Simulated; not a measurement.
# MgCN2: a line through a two-coordinate scan

One line of a two-coordinate grid on MgCN₂ (R-3m, No. 166; 4 atoms in the cell): volume per atom is varied, at c/a of the conventional cell = 4.082.

Program: an electronic-structure code. Level of theory: DFT PBEsol, scalar-relativistic, plane waves, PAW. These are calculated values, not measurements.

## (1) The starting structure

The structure is trigonal, space group R-3m (No. 166). Conventional cell: a = 3.262 Å, b = 3.262 Å, c = 14.146 Å, α = 90.00°, β = 90.00°, γ = 120.00°. Mg (site symmetry -3m) has 6 N at 2.20 Å as nearest neighbours. C (site symmetry -3m) has 2 N at 1.23 Å as nearest neighbours. Around N (site symmetry 3m) lie 1 C at 1.23 Å.

Coordinates:

```xyz
4
Lattice="1.6308 0.9415 4.7154 -1.6308 0.9415 4.7154 0.0000 -1.8831 4.7154" Properties=species:S:1:pos:R:3 pbc="T T T"
Mg    0.0000    0.0000    0.0000
C     0.0000    0.0000    7.0731
N     0.0000    0.0000    5.8438
N     0.0000    0.0000    8.3024
```

It goes back to an entry of the Materials Project.

It is the result of an earlier relaxation at this level (volume 10.86 Å³/atom; gap on the mesh: 3.78 eV).

## (2) What is varied

The energy is mapped over volume and the cell's shape.

- volume per atom: 7 values from 9.56 to 12.16 Å³
- c/a of the conventional cell: 7 values from 3.616 to 5.203

Nothing else is relaxed (fractional coordinates fixed). Energies count from the relaxed crystal. Points are written as (first, second).

## (3) The run at (9.56 Å³, 4.082)

input.yaml

```yaml
crystal:
  lattice:
    - [1.5946660109, 0.9206808506, 4.3396177709]
    - [-1.5946660109, 0.9206808506, 4.3396177709]
    - [0.0, -1.8413617013, 4.3396177709]
  atoms:
    - { symbol: Mg, position: [0.0, 0.0, 0.0] }
    - { symbol: C, position: [0.5, 0.5, 0.5] }
    - { symbol: "N", position: [0.4131014347, 0.4131014347, 0.4131014347] }
    - { symbol: "N", position: [0.5868985653, 0.5868985653, 0.5868985653] }
basis:
  ecutwfc: 520.0
kpoints:
  mp_grid: { grid: [9, 9, 9] }
hamiltonian:
  xc: pbesol
scf:
  occupations: { method: gaussian, width: 0.05 }
output:
  forces: true
  stress: true
  eigenvalues: true
```

Run with:

```console
> dft run input.yaml --threads 1 --pin off --max-ram 2048MiB --backend cpu --events-out ev --progress --plain --runs-dir out
```

Standard output, cut to the lines that bear on the results:

```text
Warning: RAYON_NUM_THREADS=1 ignored (pool sized by the plan → 1); use --threads N
[...]
Pseudopotentials: kind: paw
Pseudopotential: Mg, paw, valence charge 10, recommended cutoff 420 eV (normal), Mg.paw
Pseudopotential: C, paw, valence charge 4, recommended cutoff 420 eV (normal), C.paw
Pseudopotential: N, paw, valence charge 5, recommended cutoff 420 eV (normal), N.paw
Functional definition: PBEsol
[...]
Crystal: 4 atoms, lattice volume = 38.228 Å³
Basis set: ecut = 520 eV, 1013 PW (Γ), FFT grids on a1−a3, a2−a3, a3, exchange–correlation on 48×48×72 points (8 copies of the dense FFT grid, shifted against one another)
Bands: 16, of which v1, the nominal top of the filled ones, is band 12 counted from 1 (11 counted from 0)
Symmetry: 12 space group operations
Space group: R-3m (ITA 166), of the structure as read, at distance tolerance 3.4e-5 Å
k-points: 85 of 729
[...]
SCF iter   1: F=—  HF=-2917.123820 eV  |F-HF|=—  |Δ(HF+E_count)|=         —  Δρ=8.54e-3  dr2=2.70e-2  ethr=1.77e-3  ⟨swp⟩=5.8  Hψ=7172  notcnv=0
[...]
SCF iter   6: F=-2917.117305 eV  HF=-2917.117305 eV  |F-HF|=4.64e-8  |Δ(HF+E_count)|=   1.01e-6  Δρ=1.38e-5  dr2=3.77e-8  ethr=4.17e-10  ⟨swp⟩=4.1  Hψ=5969  notcnv=0
[...]
SCF converged after 6 iterations
Free energy (F): -2917.117305 eV
[...]
E sigma→0 (E₀):  -2917.117305 eV
Fermi energy:    9.067729 eV
[...]
--- Forces (eV/Å), atoms counted from 1 ---
  atom   1  Mg     0.00000000     0.00000000     0.00000000
  atom   2  C      0.00000000    -0.00000000    -0.00000000
  atom   3  N      0.00000000     0.00000000   -10.20404665
  atom   4  N     -0.00000000    -0.00000000    10.20404665
[...]
--- Stress (GPa, compression-positive) ---
        7.414061       0.000000       0.000000
        0.000000       7.414061      -0.000000
       -0.000000      -0.000000     124.728310
  P = ⅓ Tr σ = 46.5188 GPa (465.188 kbar)
--- Band table (eV; the first three rows and the last of 85) ---
  k-point 0: bands = ["-66.0655", "-33.0589", "-32.9864", "-32.9864", "-12.5747", "-10.0453", "-1.3690", "2.2777", "2.2777", "3.4822", "6.1603", "6.1603", "11.3027", "15.1757", "15.6588", "15.6588"]
[...]
```

Run time: 3.4 s. Hardware: 1 thread of Arm Neoverse V2, shared host; peak memory 0.33 GiB.

On the map this point reads 302 meV/atom.

## (4) Point (9.99 Å³, 4.082)

Changes to input.yaml since step 3:

```diff
@@ -2,5 +2,5 @@
   lattice:
-    - [1.5946660109, 0.9206808506, 4.3396177709]
-    - [-1.5946660109, 0.9206808506, 4.3396177709]
-    - [0.0, -1.8413617013, 4.3396177709]
+    - [1.6184484163, 0.9344116288, 4.4043376235]
+    - [-1.6184484163, 0.9344116288, 4.4043376235]
+    - [0.0, -1.8688232576, 4.4043376235]
   atoms:
```

Run with:

```console
> dft run input.yaml --threads 1 --pin off --max-ram 2048MiB --backend cpu --events-out ev --progress --plain --runs-dir out
```

Standard output, cut to the lines that bear on the results:

```text
Warning: RAYON_NUM_THREADS=1 ignored (pool sized by the plan → 1); use --threads N
[...]
[... 5 set-up lines as earlier in the session ...]
[...]
Crystal: 4 atoms, lattice volume = 39.964 Å³
Basis set: ecut = 520 eV, 1043 PW (Γ), FFT grids on a1−a3, a2−a3, a3, exchange–correlation on 50×50×72 points (8 copies of the dense FFT grid, shifted against one another)
Bands: 16, of which v1, the nominal top of the filled ones, is band 12 counted from 1 (11 counted from 0)
[... 2 set-up lines as earlier in the session ...]
k-points: 85 of 729
[...]
SCF iter   7: F=-2917.548978 eV  HF=-2917.548978 eV  |F-HF|=4.45e-9  |Δ(HF+E_count)|=   6.80e-8  Δρ=3.81e-6  dr2=3.69e-9  ethr=4.17e-10  ⟨swp⟩=5.8  Hψ=5868  notcnv=0
[...]
SCF converged after 7 iterations
Free energy (F): -2917.548978 eV
[...]
E sigma→0 (E₀):  -2917.548978 eV
Fermi energy:    8.503576 eV
[...]
--- Forces (eV/Å), atoms counted from 1 ---
  atom   1  Mg    -0.00000000     0.00000000     0.00000000
  atom   2  C      0.00000000     0.00000000     0.00000000
  atom   3  N      0.00000000    -0.00000000    -8.15506855
  atom   4  N     -0.00000000     0.00000000     8.15506855
[...]
--- Stress (GPa, compression-positive) ---
        3.025660       0.000000       0.000000
        0.000000       3.025660       0.000000
        0.000000       0.000000      94.636199
  P = ⅓ Tr σ = 33.5625 GPa (335.625 kbar)
--- Band table (eV; the first three rows and the last of 85) ---
  k-point 0: bands = ["-66.7105", "-33.6990", "-33.6323", "-33.6323", "-12.8009", "-10.3269", "-1.7129", "1.9327", "1.9327", "2.9700", "5.7026", "5.7026", "10.6608", "14.4963", "14.8339", "14.8339"]
[...]
```

Wall time 3.5 s (1 thread of Arm Neoverse V2, shared host); peak memory 0.34 GiB.

On the map this point reads 194 meV/atom.

## (5) Point (10.43 Å³, 4.082)

Changes to input.yaml since step 4:

```diff
@@ -2,5 +2,5 @@
   lattice:
-    - [1.6184484163, 0.9344116288, 4.4043376235]
-    - [-1.6184484163, 0.9344116288, 4.4043376235]
-    - [0.0, -1.8688232576, 4.4043376235]
+    - [1.6416041797, 0.947780615, 4.4673521743]
+    - [-1.6416041797, 0.947780615, 4.4673521743]
+    - [0.0, -1.8955612301, 4.4673521743]
   atoms:
```

Run with:

```console
> dft run input.yaml --threads 1 --pin off --max-ram 2048MiB --backend cpu --events-out ev --progress --plain --runs-dir out
```

Standard output, cut to the lines that bear on the results:

```text
Warning: RAYON_NUM_THREADS=1 ignored (pool sized by the plan → 1); use --threads N
[...]
[... 5 set-up lines as earlier in the session ...]
[...]
Crystal: 4 atoms, lattice volume = 41.704 Å³
Basis set: ecut = 520 eV, 1115 PW (Γ), FFT grids on a1−a3, a2−a3, a3, exchange–correlation on 50×50×80 points (8 copies of the dense FFT grid, shifted against one another)
Bands: 16, of which v1, the nominal top of the filled ones, is band 12 counted from 1 (11 counted from 0)
[... 1 set-up line as earlier in the session ...]
Space group: R-3m (ITA 166), of the structure as read, at distance tolerance 3.5e-5 Å
k-points: 85 of 729
[...]
SCF iter   6: F=-2917.853025 eV  HF=-2917.853025 eV  |F-HF|=7.71e-8  |Δ(HF+E_count)|=   3.22e-6  Δρ=1.55e-5  dr2=5.64e-8  ethr=4.17e-10  ⟨swp⟩=6.6  Hψ=6852  notcnv=0
[...]
SCF converged after 6 iterations
Free energy (F): -2917.853025 eV
[...]
E sigma→0 (E₀):  -2917.853025 eV
Fermi energy:    7.972934 eV
[...]
--- Forces (eV/Å), atoms counted from 1 ---
  atom   1  Mg    -0.00000000     0.00000000    -0.00000000
  atom   2  C      0.00000000     0.00000000     0.00000000
  atom   3  N      0.00000000     0.00000000    -6.33780641
  atom   4  N     -0.00000000    -0.00000000     6.33780641
[...]
--- Stress (GPa, compression-positive) ---
       -0.514158       0.000000       0.000000
        0.000000      -0.514158      -0.000000
        0.000000      -0.000000      69.306097
  P = ⅓ Tr σ = 22.7593 GPa (227.593 kbar)
--- Band table (eV; the first three rows and the last of 85) ---
  k-point 0: bands = ["-67.3180", "-34.3021", "-34.2405", "-34.2405", "-13.0029", "-10.5792", "-2.0297", "1.6174", "1.6174", "2.5007", "5.2808", "5.2808", "10.0631", "13.8670", "14.0710", "14.0710"]
[...]
```

It took 3.6 s on 1 thread of Arm Neoverse V2, shared host; peak memory 0.34 GiB.

That is 118 meV/atom from the zero.

## (6) Grid point (10.86 Å³, 4.082)

Changes to input.yaml since step 5:

```diff
@@ -2,5 +2,5 @@
   lattice:
-    - [1.6416041797, 0.947780615, 4.4673521743]
-    - [-1.6416041797, 0.947780615, 4.4673521743]
-    - [0.0, -1.8955612301, 4.4673521743]
+    - [1.6640790549, 0.9607564903, 4.5285138014]
+    - [-1.6640790549, 0.9607564903, 4.5285138014]
+    - [0.0, -1.9215129806, 4.5285138014]
   atoms:
```

Run with:

```console
> dft run input.yaml --threads 1 --pin off --max-ram 2048MiB --backend cpu --events-out ev --progress --plain --runs-dir out
```

Standard output, cut to the lines that bear on the results:

```text
Warning: RAYON_NUM_THREADS=1 ignored (pool sized by the plan → 1); use --threads N
[...]
[... 5 set-up lines as earlier in the session ...]
[...]
Crystal: 4 atoms, lattice volume = 43.440 Å³
Basis set: ecut = 520 eV, 1163 PW (Γ), FFT grids on a1−a3, a2−a3, a3, exchange–correlation on 50×50×80 points (8 copies of the dense FFT grid, shifted against one another)
Bands: 16, of which v1, the nominal top of the filled ones, is band 12 counted from 1 (11 counted from 0)
[... 2 set-up lines as earlier in the session ...]
k-points: 85 of 729
[...]
SCF iter   6: F=-2918.049487 eV  HF=-2918.049487 eV  |F-HF|=2.24e-8  |Δ(HF+E_count)|=   3.38e-6  Δρ=1.26e-5  dr2=5.76e-8  ethr=4.17e-10  ⟨swp⟩=7.0  Hψ=7009  notcnv=0
[...]
SCF converged after 6 iterations
Free energy (F): -2918.049487 eV
[...]
E sigma→0 (E₀):  -2918.049487 eV
Fermi energy:    7.481790 eV
[...]
--- Forces (eV/Å), atoms counted from 1 ---
  atom   1  Mg    -0.00000000    -0.00000000     0.00000000
  atom   2  C      0.00000000     0.00000000    -0.00000000
  atom   3  N      0.00000000     0.00000000    -4.73012504
  atom   4  N      0.00000000    -0.00000000     4.73012504
[...]
--- Stress (GPa, compression-positive) ---
       -3.359531       0.000000      -0.000000
        0.000000      -3.359531      -0.000000
        0.000000      -0.000000      48.011287
  P = ⅓ Tr σ = 13.7641 GPa (137.641 kbar)
--- Band table (eV; the first three rows and the last of 85) ---
  k-point 0: bands = ["-67.8885", "-34.8686", "-34.8115", "-34.8115", "-13.1824", "-10.8051", "-2.3218", "1.3298", "1.3298", "2.0712", "4.8926", "4.8926", "9.5065", "13.2845", "13.3665", "13.3665"]
[...]
```

Run time: 3.6 s. Hardware: 1 thread of Arm Neoverse V2, shared host; peak memory 0.34 GiB.

That is 69 meV/atom from the zero.

## (7) The run at (11.73 Å³, 4.082)

Changes to input.yaml since step 6:

```diff
@@ -2,5 +2,5 @@
   lattice:
-    - [1.6640790549, 0.9607564903, 4.5285138014]
-    - [-1.6640790549, 0.9607564903, 4.5285138014]
-    - [0.0, -1.9215129806, 4.5285138014]
+    - [1.7073250187, 0.9857245591, 4.6462004843]
+    - [-1.7073250187, 0.9857245591, 4.6462004843]
+    - [0.0, -1.9714491183, 4.6462004843]
   atoms:
```

Run with:

```console
> dft run input.yaml --threads 1 --pin off --max-ram 2048MiB --backend cpu --events-out ev --progress --plain --runs-dir out
```

Standard output, cut to the lines that bear on the results:

```text
[...]
SCF converged after 7 iterations
Free energy (F): -2918.189159 eV
[...]
E sigma→0 (E₀):  -2918.189159 eV
Fermi energy:    6.596181 eV
[...]
--- Forces (eV/Å), atoms counted from 1 ---
  atom   1  Mg    -0.00000000     0.00000000    -0.00000000
  atom   2  C      0.00000000     0.00000000     0.00000000
  atom   3  N      0.00000000     0.00000000    -2.02978805
  atom   4  N      0.00000000    -0.00000000     2.02978805
[...]
--- Stress (GPa, compression-positive) ---
       -7.499469       0.000000       0.000000
        0.000000      -7.499469      -0.000000
       -0.000000      -0.000000      14.787672
  P = ⅓ Tr σ = -0.0704 GPa (-0.704 kbar)
--- Band table (eV; the first three rows and the last of 85) ---
  k-point 0: bands = ["-68.9373", "-35.9106", "-35.8611", "-35.8611", "-13.4856", "-11.1920", "-2.8453", "0.8236", "0.8236", "1.3106", "4.2002", "4.2002", "8.4925", "12.1030", "12.1030", "12.2359"]
[...]
```

Wall time 3.8 s (1 thread of Arm Neoverse V2, shared host); peak memory 0.35 GiB.

On the map this point reads 34 meV/atom.

## (8) Point (12.16 Å³, 4.082)

Changes to input.yaml since step 7:

```diff
@@ -2,5 +2,5 @@
   lattice:
-    - [1.7073250187, 0.9857245591, 4.6462004843]
-    - [-1.7073250187, 0.9857245591, 4.6462004843]
-    - [0.0, -1.9714491183, 4.6462004843]
+    - [1.7281288131, 0.9977356354, 4.7028145433]
+    - [-1.7281288131, 0.9977356354, 4.7028145433]
+    - [0.0, -1.9954712708, 4.7028145432]
   atoms:
```

Run with:

```console
> dft run input.yaml --threads 1 --pin off --max-ram 2048MiB --backend cpu --events-out ev --progress --plain --runs-dir out
```

Standard output, cut to the lines that bear on the results:

```text
[...]
SCF converged after 7 iterations
Free energy (F): -2918.158942 eV
[...]
E sigma→0 (E₀):  -2918.158942 eV
Fermi energy:    6.195250 eV
[...]
--- Forces (eV/Å), atoms counted from 1 ---
  atom   1  Mg     0.00000000     0.00000000     0.00000000
  atom   2  C     -0.00000000    -0.00000000     0.00000000
  atom   3  N      0.00000000     0.00000000    -0.89824042
  atom   4  N      0.00000000    -0.00000000     0.89824042
[...]
--- Stress (GPa, compression-positive) ---
       -8.978162       0.000000      -0.000000
        0.000000      -8.978162      -0.000000
       -0.000000      -0.000000       1.900186
  P = ⅓ Tr σ = -5.3520 GPa (-53.520 kbar)
--- Band table (eV; the first three rows and the last of 85) ---
  k-point 0: bands = ["-69.4195", "-36.3897", "-36.3436", "-36.3436", "-13.6135", "-11.3581", "-3.0808", "0.6003", "0.6003", "0.9732", "3.8907", "3.8907", "8.0281", "11.5354", "11.5354", "11.7630"]
[...]
```

It took 4.2 s on 1 thread of Arm Neoverse V2, shared host; peak memory 0.35 GiB.

Energy on the map's scale: 42 meV/atom.

## (9) The line in numbers

```
volume per atom (Å³)  step  energy (meV/atom)  slope (meV/atom per Å³)  pressure (GPa)  band gap on the k-mesh (eV)  largest force on an atom (eV/Å)
                9.56     3                302                     −290            46.5                         4.43                             10.2
                9.99     4                194                     −209            33.6                         4.32                              8.2
               10.43     5                118                     −142            22.8                         4.18                              6.3
               10.86     6                 69                      −86            13.8                         4.05                              4.7
               11.29     –                 42                      −39             6.2                         3.92                              3.3
               11.73     7                 34                        0            −0.1                         3.79                              2.0
               12.16     8                 42                       33            −5.4                         3.67                              0.9
```

Energies count from the relaxed crystal. Rows without a step come from runs not printed here or follow by symmetry. Slopes come from the forces (and the stress, where the cell changes), not from differences of energies.

In words: Along the line the energy is lowest at 11.73 Å³, 34 meV/atom from the zero. A fit to energies and slopes at the lowest point and its two neighbours puts the minimum at 11.725 Å³, with a curvature of about 83 meV/atom per (Å³)². V·d²E/dV² there is about 160 GPa, a bulk modulus under this line's constraint. The highest point computed, at 9.56 Å³, lies 268 meV/atom above the lowest. This is one cut through a surface in two coordinates; the map's lowest point lies off it.

The gaps are Kohn-Sham values of a semilocal functional, not quasiparticle or optical gaps.
